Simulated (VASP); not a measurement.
Runs of VASP 6.6.1 on CsCaF3. The structure is cubic, space group Pm-3m (No. 221). Conventional cell: a = 4.521 Å, b = 4.521 Å, c = 4.521 Å, α = 90.00°, β = 90.00°, γ = 90.00°. Cs (site symmetry m-3m) is surrounded by 12 F at 3.20 Å. Around Ca (site symmetry m-3m) lie 6 F at 2.26 Å. Around F (site symmetry 4/mmm) lie 2 Ca at 2.26 Å. The cell comes from a database or a generator and needn't be the stable form of this composition.

| task | level | spin | cell | k mesh | cutoff (eV) | smearing | gap on the mesh (eV) | pressure (GPa) | relaxed volume (Å³/atom) |
| --- | --- | --- | --- | --- | --- | --- | --- | --- | --- |
| single point | PBE | off | as given | 6 × 6 × 6 | 520 | gaussian 0.011 eV | (b) | 2.2 | - |
| relaxation of cell and atoms | BLYP | off | relaxed | 6 × 6 × 6 | 600 | fermi-dirac 0.05 eV | (a) | 0.0 | 19.84 |
| relaxation of cell and atoms | RPBE | off | relaxed | 6 × 6 × 6 | 600 | fermi-dirac 0.05 eV | 6.79 | -0.1 | 20.62 |
| band structure | BLYP | off | as given | 6 × 6 × 6 | 520 | fermi-dirac 0.05 eV | 7.32 | - | - |

Alike in all rows: potentials or basis VASP PAW PBE potentials, release 64 (Cs_sv, Ca_sv, F).

Problem. Fill in the values left out.

Solution. (a) 6.85; (b) 7.15.

Caveats: spin-orbit coupling is left out, which moves the levels of the heavy elements; the PAW data sets were made with another functional, which shifts forces and pressure a little (some runs).

A k mesh can miss the band edges, and the runs leave out spin-orbit coupling on Cs.

Wall time of the runs with 5 atoms in the input: PBE single point, 20 s; RPBE cell relaxation, 52 s; BLYP cell relaxation, 73 s; BLYP band structure, 78 s. They ran on one MPI rank of Intel Xeon 6975P-C (Granite Rapids). Launch command: `mpirun -np 1 vasp_std > vasp.out`. Each time covers all that its run computed. The hosts were shared with other jobs, which can slow a run.
